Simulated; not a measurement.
**YbAg: changes ranked by their effect on the pressure**

```
CELL_PARAMETERS angstrom
3.67870 0.00000 0.00000
0.00000 3.67870 0.00000
0.00000 0.00000 3.67870
ATOMIC_POSITIONS crystal
Yb 0.50000 0.50000 0.50000
Ag 0.00000 0.00000 0.00000
```

Atom numbers follow the list: Yb1, Ag2.

The cell is COD entry 2310067, as deposited and not checked against the literature; nothing was relaxed.

Where the f shell is localised, expect the real compound to differ from this run without U.

Computed with DFT, PBE, all-electron LAPW, scalar-relativistic.

Numerical set-up: a Γ-centred 11×11×11 k mesh, Fermi–Dirac smearing of 0.05 eV, basis error target 0.5 meV/atom, no spin polarisation.

Spin–orbit coupling is off unless a change turns it on.

In this reference run the pressure is -0.4 GPa (positive in compression). Each change below is made alone, on the same k mesh, with fractional coordinates held unless an atom is moved; x, y and z are the Cartesian axes.

**Question.** One change shifts the pressure by -6.0 GPa. Which?
A. no relativity
B. functional r2scan
C. volume scaled by 1.03
D. spin-orbit coupling on
E. functional lda
F. functional pbesol

**Answer.** E. The others give: spin-orbit coupling on, -0.6 GPa; volume scaled by 1.03, -1.2 GPa; no relativity, +7.7 GPa; functional pbesol, -3.4 GPa; functional r2scan, -1.9 GPa.

Cost: 7 timed runs behind this (inputs of 2 atoms) needed 23 s to 5.7 min of wall time each (median 40 s), on one thread (processor not recorded). The program was a development build.
